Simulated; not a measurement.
Runs of the program on BAs. It takes space group F-43m (No. 216, cubic). The conventional cell has a = 4.777 Å, b = 4.777 Å, c = 4.777 Å, α = 90.00°, β = 90.00°, γ = 90.00°. Around As (site symmetry -43m) lie 4 B at 2.07 Å. B (site symmetry -43m) is surrounded by 4 As at 2.07 Å.

| task | level | potentials or basis | spin | cell | k mesh | cutoff (eV) | smearing | sphere radius (all atoms) | scf algorithm | other functionals evaluated on the density | basis error allowed | other keys | gap on the mesh (eV) | pressure (GPa) | largest force (eV/Å) |
| --- | --- | --- | --- | --- | --- | --- | --- | --- | --- | --- | --- | --- | --- | --- | --- |
| relaxation of the atoms | Slater exchange only | all-electron LAPW, inner shells corrected to Dirac's equation | off | atoms relaxed from: atoms moved at random, drawn with an rms of 0.15 Å | 8 × 8 × 8 | - | gaussian 0.01 eV | - | - | - | 0.002 eV/atom | - | 1.04 | 3.7 | 0.01 |
| elastic constants | r2SCAN-PBE | all-electron LAPW, scalar-relativistic | off | as given | 8 × 8 × 8 | 549 | methfessel-paxton 0.01 eV | 1.003 Å | - | - | 0.0005 eV/atom | hamiltonian.pseudopotentials.lapw.muffin_tin_radii = 1.003 | 1.62 | -1.3 | - |
| single point | SVWN5 | all-electron LAPW, scalar-relativistic | collinear, ferromagnetic start | as given | 10 × 10 × 10 | 345 | fermi-dirac 0.1 eV | - | density_mixing | PBEsol, revPBE, PBE | 0.0005 eV/atom | scf.algorithm = density_mixing | (a) | -4.0 | - |
| relaxation of the atoms | PBEsol+D4 | all-electron LAPW, point nuclei | SOC, no magnetisation | atoms relaxed from: atoms moved at random, drawn with an rms of 0.15 Å | 8 × 8 × 8 | - | cold 0.1 eV | - | - | - | 0.0005 eV/atom | - | 1.03 | -3.3 | 0.01 |
| elastic constants | r2SCAN+D3(BJ) | all-electron LAPW, scalar-relativistic | off | as given | 8 × 8 × 8 | 309 | fixed | - | - | - | 0.002 eV/atom | - | 1.38 | (b) | - |

Q: Fill in the values left out.

A: (a) 1.13; (b) -1.1.

Caveats: the starting moments weren't kept (some runs); the dispersion damping was fitted for another functional or another form of the correction (some runs).

A k mesh can miss the band edges, and rows without SOC leave out spin-orbit coupling on As.

Runs at the PBE level aren't shown here.

Cost: 5 timed runs behind this (inputs of 2 atoms) took 51 s to 15 min of wall time each (median 2.2 min), on one thread of various Arm Neoverse and Intel Xeon processors. Of these: SVWN5 single point, 51 s; r2SCAN+D3(BJ) elastic-constant run, 2.2 min; r2SCAN-PBE elastic-constant run, 5.5 min; PBEsol+D4 relaxation with spin-orbit coupling, 15 min. Launch command: `dft run input.yaml --threads 1 --pin off --max-ram 2560MiB --backend cpu --events-out ev --progress --plain --runs-dir out`. Each time covers all that its run computed. The hosts were shared, and the program was a development build.
